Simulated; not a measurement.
**Work and stress of cleavage in TaAl3**

Method: DFT PBE, scalar-relativistic, plane waves, PAW. The runs took a 420 eV cutoff, a Γ-centred 12×12×3 mesh and Gaussian smearing (0.15 eV). Spin–orbit coupling is left out, which can shift energies with elements as heavy as these. No spin polarisation. Energies are free energies at this smearing, counted from the undisturbed cell; pressure is positive in compression.

The undisturbed cell (relaxed at this level):

```
Ta Al
1.0
    -3.85917    0.00000    0.00000
     0.00000   -3.85917    0.00000
     0.00000    0.00000   17.12986
Ta Al
4 12
Direct
  0.00000 0.00000 0.06250
  0.50000 0.50000 0.81250
  0.00000 0.00000 0.56250
  0.50000 0.50000 0.31250
  0.50000 0.50000 0.06250
  0.00000 0.00000 0.81250
  0.50000 0.50000 0.56250
  0.00000 0.00000 0.31250
  0.50000 0.00000 0.18750
  0.00000 0.50000 0.93750
  0.50000 0.00000 0.68750
  0.00000 0.50000 0.43750
  0.00000 0.50000 0.18750
  0.50000 0.00000 0.93750
  0.00000 0.50000 0.68750
  0.50000 0.00000 0.43750
```

The cut lies on the cell's a–b face, a (0 0 1) plane (indices in the standard cell, whose axes needn't be the Cartesian ones shown) of area 14.89 Å², between layers 2.14 Å apart. Vector c is lengthened by d along the normal with the atoms' Cartesian places fixed: one unrelaxed cut a cell. The traction is positive where the two halves pull on each other.

| d (Å) | energy (J/m²) | traction (GPa) |
| --- | --- | --- |
| 0.00 | 0.00 | -0.1 |
| 0.50 | 0.86 | 26.6 |
| 1.00 | 2.19 | 24.2 |
| 2.00 | 3.74 | 7.7 |
| 3.00 | 4.11 | 1.3 |
| 6.00 | 4.18 | 0.0 |

Question: What are the work of separation and the cleavage stress, and do they fit the universal binding curve?

Answer: The energy levels off near W ≈ 4.18 J/m² (the traction is down to 0.0 GPa), the energy of the two unrelaxed faces, 2.09 J/m² each on average. The largest sampled traction is 26.6 GPa at d = 0.50 Å, and a parabola through it and its two neighbours peaks at σ_max ≈ 29.2 GPa, d ≈ 0.71 Å. The curve E = W[1 − (1 + d/ℓ)exp(−d/ℓ)] peaks in traction at d = ℓ with σ_max = W/(eℓ); with 1 J/m² per Å = 10 GPa this W and σ_max give ℓ = 0.53 Å. A parabola through that curve at the same three d peaks at 0.66 Å, against 0.71 Å here, a fair fit. Real crystals break at far lower stress, because cracks concentrate it, and on the plane of lowest W, which needn't be this one.

The cut is rigid; relaxing the faces lowers these energies and usually the stresses.

In a metal these slopes depend on the k mesh and the smearing.

Cost: 6 runs of about 10 core-minutes in all, on Arm Neoverse V1 (shared hosts).